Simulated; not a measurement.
From the elastic tensor of CsI to moduli and sound speeds

The calculation used an electronic-structure code, DFT LDA, scalar-relativistic, plane waves, PAW. Settings: 420 eV plane-wave cutoff, Γ-centred 6×6×6 mesh, fixed occupations. No spin polarisation.

The structure is cubic, space group Fm-3m (No. 225). The conventional cell has a = 7.458 Å, b = 7.458 Å, c = 7.458 Å, α = 90.00°, β = 90.00°, γ = 90.00°. Cs (site symmetry m-3m) is surrounded by 6 I at 3.73 Å. I (site symmetry m-3m) has 6 Cs at 3.73 Å as nearest neighbours.

Relaxed-ion constants (GPa, on the Cartesian axes of the calculation):
C11 = 34.2, C12 = 2.8, C13 = 2.8, C22 = 34.2, C23 = 2.8, C33 = 34.2, C44 = 1.9, C55 = 1.9, C66 = 1.9 GPa; the others vanish.

Density 4.160 g/cm³; 2 atoms in 103.71 Å³.

The values that follow are for a polycrystal of randomly turned grains, by Hill's mean where one number stands. In a crystal this anisotropic the Voigt and Reuss bounds lie far apart, so Hill's mean and the sound speeds and Debye temperature from it are rough.

With S = C⁻¹: B_V = (C11+C22+C33+2(C12+C13+C23))/9, G_V = (C11+C22+C33−C12−C13−C23+3(C44+C55+C66))/15, 1/B_R = S11+S22+S33+2(S12+S13+S23), 15/G_R = 4(S11+S22+S33−S12−S13−S23)+3(S44+S55+S66); Hill is their mean. Then v_l = √((B+4G/3)/ρ), v_t = √(G/ρ), v_m = [(2/v_t³+1/v_l³)/3]^(−1/3) and Θ = (ħ/k_B)·v_m·(6π²n/V)^(1/3) for n atoms in the volume V; E = 9BG/(3B+G), ν = (3B−2G)/(2(3B+G)) and A^U = 5G_V/G_R + B_V/B_R − 6.

| Quantity | Value |
| --- | --- |
| Bulk modulus, Voigt / Reuss / Hill | 13.3 / 13.3 / 13.3 GPa |
| Shear modulus, Voigt / Reuss / Hill | 7.4 / 2.9 / 5.1 GPa |
| Young's modulus | 14 GPa |
| Poisson ratio | 0.329 |
| Pugh ratio B/G | 2.59 |
| Universal anisotropy index | 7.82 |
| Longitudinal and transverse sound speeds | 2200 and 1111 m/s |
| Debye temperature from the mean sound speed | 99 K |

This rock-salt form isn't the usual stable structure of the compound.

Time and hardware: the LDA elastic-constant run behind this (2 atoms in its input) took 25 s on one thread (processor not recorded). The program was a development build.
